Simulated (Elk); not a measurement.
**Bands of Tb**

```
Tb
1.0
    -2.01000    2.01000    2.01000
     2.01000   -2.01000    2.01000
     2.01000    2.01000   -2.01000
Tb
1
Direct
  0.00000 0.00000 0.00000
```

The conventional cell has a = 4.020 Å, b = 4.020 Å, c = 4.020 Å, α = 90.00°, β = 90.00°, γ = 90.00°. Tb (atom 1) is surrounded by 8 Tb at 3.48 Å.

The geometry is COD entry 1522529, unchecked; take it as a test cell.

Where the f shell is localised, expect the real compound to differ from this run without U.

Runs of this kind can end on a higher state of the open shell or of the magnetic order, so this needn't be the ground state of the method.

No spin–orbit coupling, which matters for the heavy atoms here.

All numbers below come from Elk 11.2.3 with local patches, DFT, PBE, all-electron APW+lo, Dirac cores, scalar-relativistic bands.

The runs use a Γ-centred 10×10×10 k mesh, Fermi–Dirac smearing of 0.0272 eV, R·Kmax = 8 on the mean sphere radius, lmax = 10, spin-polarised from start moments Tb up, ending with a cell moment of 5.81 μB; no run of a second program bears this one out, and levels, gaps and moments can depend on Elk's basis and start.

Points in fractions of the reciprocal vectors of this cell: Γ (0, 0, 0), H (0.5, -0.5, 0.5), N (0, 0, 0.5), P (0.25, 0.25, 0.25). The path joins them by straight lines in the order Γ–H–N–Γ–P–H–P–N; legs that retrace an earlier one aren't tabulated. Energies are in eV from the Fermi level.

Question: List the spin-down levels at P between -5 and 3.5 eV.

Answer: 0.08, 0.10, 0.13, 0.37, 0.39, 0.42, 0.69, 0.72, 0.73, 0.76.

Question: List the spin-up levels at P between -5 and 3.5 eV.

Answer: -4.00, -3.99, -3.94, -3.92, -3.56, -3.52, -3.51, -0.07 (×2), -0.06.

Question: List the spin-up levels at N between -5 and 3.5 eV.

Answer: -4.01, -3.99, -3.95, -3.88, -3.61, -3.53, -3.49, -2.22, 0.09, 1.23.

Question: What is the band gap?

Answer: none: bands cross the Fermi level, a metal.

Cost: the Elk run behind this took 2 min (wall time) on one thread (processor not recorded).
